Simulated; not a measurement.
MoS2, a slab with vacuum:

```
Mo S
1.0
     3.18413    0.00000    0.00000
    -1.59206    2.75753    0.00000
     0.00000    0.00000   17.33460
Mo S
1 2
Direct
  0.00000 0.00000 0.00000
  0.33333 0.66667 0.91051
  0.33333 0.66667 0.08949
```

Base run:

* Program: an electronic-structure code
* Functional: LDA
* Potentials or basis: all-electron LAPW, scalar-relativistic
* Cutoff: 241 eV (chosen from the basis error)
* Basis error allowed: 0.002 eV/atom
* k mesh: 10 × 10 × 2
* Occupations: fermi-dirac, width 0.05 eV
* Spin: no spin polarisation

Its results: band gap on the k mesh 1.73 eV, indirect (least direct gap 1.92 eV); largest force 0.390 eV/Å.

Problem. The run is repeated on the same cell with these changes: functional from LDA to r2SCAN. What comes out?

Solution. Band gap on the k mesh 1.82 eV, indirect (least direct gap 2.03 eV); largest force 0.018 eV/Å.

A k mesh can miss the band edges.

Wall times with 3 atoms in the input: LDA band structure, 36 s; r2SCAN band structure, 40 s. They ran on 2 threads of Arm Neoverse V1. Each time covers all that its run computed. The hosts were shared, so the times are rough. The program was a development build.
